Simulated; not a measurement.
Input for the program (plane-wave DFT, PAW):

```yaml
crystal:
  lattice:
    - [0.0, 2.88, 2.88]
    - [2.88, 0.0, 2.88]
    - [2.88, 2.88, 0.0]
  atoms:
    - { symbol: H, position: [0.0, 0.0, 0.0] }
    - { symbol: Br, position: [0.48503125, 0.5169513889, 0.4837916667] }
basis:
  ecutwfc: 420
kpoints:
  mp_grid: { grid: [12, 12, 12] }
hamiltonian:
  xc: pbe
scf:
  occupations: { method: gaussian, width: 0.1 }
output:
  forces: true
  stress: true
  eigenvalues: true
  populations: true
```

It can be run as
```bash
dft run input.yaml --threads 1 --pin off --backend cpu --events-out ev --progress --plain --runs-dir out  # memory cap (--max-ram) not shown
```

These are results of DFT PBE, scalar-relativistic, plane waves, PAW, not measurements.

Part of what the program printed, abridged:

```
Pseudopotentials: kind: paw
Pseudopotential: H, paw, valence charge 1, recommended cutoff 420 eV (normal)
Pseudopotential: Br, paw, valence charge 7, recommended cutoff 420 eV (normal)
Functional definition: PBE
Crystal: 2 atoms, lattice volume = 47.776 Å³
Basis set: ecut = 420 eV, 941 PW (Γ), exchange–correlation on 60×60×60 points (8 copies of the dense FFT grid, shifted against one another)
Bands: 8, of which v1, the nominal top of the filled ones, is band 4 counted from 1 (3 counted from 0)
Symmetry: 1 space group operations
Space group: P1 (ITA 1), of the structure as read, at distance tolerance 3.6e-5 Å
k-points: 868 of 1728 (time reversal used)
Initial density: superposition of atomic densities (neutral atoms: chi_scale 0, normalization atom), corrected by the library's trained network
Initial wavefunctions: pseudopotential atomic-orbital guess
Functional: x = pbe(κ = 0.804, μ = 0.21951497), c = pbe(β = 0.06672455)
SCF iter   1: F=—  HF=-2796.638083 eV  |F-HF|=—  |Δ(HF+E_count)|=         —  Δρ=1.79e-3  dr2=2.53e-3  ethr=1.77e-3  ⟨swp⟩=6.7  Hψ=54708  notcnv=0
SCF iter   2: F=—  HF=-2796.640113 eV  |F-HF|=—  |Δ(HF+E_count)|=   2.03e-3  Δρ=5.75e-4  dr2=1.21e-4  ethr=3.17e-5  ⟨swp⟩=1.9  Hψ=16095  notcnv=0
SCF iter   3: F=—  HF=-2796.640539 eV  |F-HF|=—  |Δ(HF+E_count)|=   4.26e-4  Δρ=3.23e-4  dr2=3.56e-5  ethr=1.51e-6  ⟨swp⟩=2.4  Hψ=10422  notcnv=0
SCF iter   4: F=—  HF=-2796.640682 eV  |F-HF|=—  |Δ(HF+E_count)|=   1.43e-4  Δρ=1.63e-4  dr2=2.20e-5  ethr=4.45e-7  ⟨swp⟩=2.9  Hψ=11155  notcnv=0
SCF iter   5: F=—  HF=-2796.640680 eV  |F-HF|=—  |Δ(HF+E_count)|=   2.47e-6  Δρ=9.56e-5  dr2=8.79e-6  ethr=2.75e-7  ⟨swp⟩=1.0  Hψ=6944  notcnv=0
SCF iter   6: F=—  HF=-2796.640679 eV  |F-HF|=—  |Δ(HF+E_count)|=   8.53e-7  Δρ=4.77e-5  dr2=2.20e-6  ethr=1.10e-7  ⟨swp⟩=1.0  Hψ=6944  notcnv=0
SCF iter   7: F=-2796.640678 eV  HF=-2796.640678 eV  |F-HF|=2.88e-8  |Δ(HF+E_count)|=   3.38e-7  Δρ=6.67e-6  dr2=4.19e-8  ethr=1.25e-9  ⟨swp⟩=4.0  Hψ=26965  notcnv=0
SCF 1 converged in 7 iterations: F = -2796.640678 eV  dr2 = 4.19e-8
SCF converged after 7 iterations
Free energy (F): -2796.640678 eV
Harris-Foulkes:  -2796.640678 eV  (|F-HF|=2.88e-8)
Internal energy: -2796.636280 eV  (E = F + TS)
E sigma→0 (E₀):  -2796.638479 eV
Entropy (-TS):   -0.004398 eV (-2.199 meV/atom)
Fermi energy:    -0.597728 eV
--- Per-component energies (eV) ---
  E_band       = -37.982047
  E_kinetic    = 138.172836
  E_local      = -242.816954  (includes V_loc(G=0)·N_el)
  E_nonlocal   = 70.681979
  E_hartree    = 58.309703
  E_xc         = -268.298732
  E_vxc        = -108.473481  (∫ρ·V_xc dr)
  E_paw        = -2247.103670  (= ΣΔE_a)
  E_vpaw       = -12.162866  (= ΣTr[D̂ρ^β])
  E_aug_tail   = -0.000661  (compensation charges beyond the density's cutoff)
  E_ewald      = -305.580782
  E_smearing   = -0.004398  (= −TS)
--- Forces (eV/Å), atoms counted from 1 ---
  atom   1  H     -0.00689516     0.29536231    -0.01839933
  atom   2  Br     0.00689519    -0.29535873     0.01839924
--- Stress (GPa, compression-positive) ---
       -6.921621      -0.003539       0.000222
       -0.003539      -7.301777      -0.009445
        0.000222      -0.009445      -6.922942
  P = ⅓ Tr σ = -7.0488 GPa (-70.488 kbar)
--- Band table (eV; the first three rows and the last of 868) ---
  k-point 0: bands = ["-13.9160", "-1.1682", "-0.6109", "-0.6107", "-0.5990", "9.4505", "10.7642", "10.7642"]
  k-point 1: bands = ["-13.8957", "-1.6088", "-0.6348", "-0.6253", "-0.1930", "9.2680", "10.5087", "10.8270"]
  k-point 2: bands = ["-13.8391", "-2.2405", "-0.6733", "-0.6642", "0.3160", "8.6045", "10.4627", "10.7728"]
  k-point 867: bands = ["-13.5917", "-3.7150", "-0.8205", "-0.8140", "1.2805", "6.5026", "9.4694", "9.4725"]
--- Löwdin populations: 2 sites ---
  site symbol q [e]
     0      H      0.8546
     1     Br      7.1317
  spilling = 0.001716 (of n_electrons = 8.000000)
```

The run converged.

Cost: the PBE single point behind this (2 atoms in its input) took 41 s on one thread (processor not recorded). The program was a development build.
